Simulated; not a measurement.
## Band structure of LaZn

```xyz
2
Lattice="3.7500 0.0000 0.0000 0.0000 3.7500 0.0000 0.0000 0.0000 3.7500" Properties=species:S:1:pos:R:3 pbc="T T T"
La    1.8750    1.8750    1.8750
Zn    0.0000    0.0000    0.0000
```

Atoms are numbered in the order listed.

The cell is COD entry 9008827, as deposited and not checked against the literature; nothing was relaxed.

No spin–orbit coupling, which matters for the heavy atoms here.

Level of theory: DFT, PBE, all-electron LAPW, scalar-relativistic.

Sampling and basis: a Γ-centred 9×9×9 k mesh, Fermi–Dirac smearing of 0.05 eV, basis error target 1 meV/atom, no spin polarisation.

Points in fractions of the reciprocal vectors of this cell: Γ (0, 0, 0), X (0, 0.5, 0), M (0.5, 0.5, 0), R (0.5, 0.5, 0.5). The path joins them by straight lines in the order Γ–X–M–Γ–R–X–R–M; legs that retrace an earlier one aren't tabulated. Energies are in eV from the Fermi level.

Is there a gap?

none: with an odd electron count and no spin polarisation the bands can't all be full, a metal in this set-up (spin order or a larger cell could open a gap).

List the levels between -8 and 1.5 eV at the symmetry points.


Γ: -7.02 (×2), -6.87 (×3), -6.05, -0.40 (×2)
X: -6.97, -6.87 (×2), -6.86, -6.84, -3.31, -2.55, 0.10, 1.16 (×2)
M: -6.99, -6.97, -6.94 (×2), -6.76, -4.22, 0.34, 0.48 (×2)
R: -6.87 (×3), -6.76 (×2), -2.10 (×3), -1.61

The run behind this (2 atoms in its input) needed 27 s of wall time on one thread of Intel Xeon Platinum 8259CL (Skylake/Cascade Lake), with a peak memory of 0.35 GiB. Launch command: `dft run input.yaml --threads 1 --pin off --max-ram 2048MiB --backend cpu --events-out ev --progress --plain --runs-dir out`. The host was shared with other jobs. The program was a development build.
